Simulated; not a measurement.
Bands of MgBr2

```xyz
3
Lattice="3.8575 0.0000 0.0000 -1.9287 3.3407 0.0000 0.0000 0.0000 6.4019" Properties=species:S:1:pos:R:3 pbc="T T T"
Mg    0.0000    0.0000    0.0000
Br    0.0000    2.2271    1.4947
Br    1.9287    1.1136    4.9072
```

Atoms are numbered in the order listed.

The conventional cell has a = 3.857 Å, b = 3.857 Å, c = 6.402 Å, α = 90.00°, β = 90.00°, γ = 120.00°. Mg (atom 1) has 6 Br at 2.68 Å as nearest neighbours. Around Br (atom 2) lie 3 Mg at 2.68 Å.

Structure from Materials Project entry mp-30034 (possibly hypothetical), not relaxed further.

Level of theory: DFT, LDA, all-electron LAPW, scalar-relativistic.

The runs use a Γ-centred 8×8×4 k mesh, Fermi–Dirac smearing of 0.02 eV, basis error target 0.5 meV/atom, no spin polarisation.

Points in fractions of the reciprocal vectors of this cell: Γ (0, 0, 0), M (0.5, 0, 0), K (0.333, 0.333, 0), A (0, 0, 0.5), L (0.5, 0, 0.5), H (0.333, 0.333, 0.5). The path joins them by straight lines in the order Γ–M–K–Γ–A–L–H–A–L; legs that retrace an earlier one aren't tabulated. Energies are in eV from the top of the valence band.

Q: List the levels at M between -5 and 5 eV.

A: -3.48, -2.76, -1.61, -1.34, -0.76, -0.49.

Q: List the levels at H between -5 and 5 eV.

A: -2.99, -2.67 (×2), -2.00, -0.52 (×2).

Q: List the levels at A between -5 and 5 eV.

A: -2.67, -1.19, -0.47 (×2), -0.21 (×2).

Q: What is the band gap?

A: 4.01 eV, direct at Γ.

Kohn–Sham gaps of semilocal functionals usually fall short of measured ones.

The run behind this (3 atoms in its input) needed 25 s (wall time) on one thread (processor not recorded). The program was a development build.
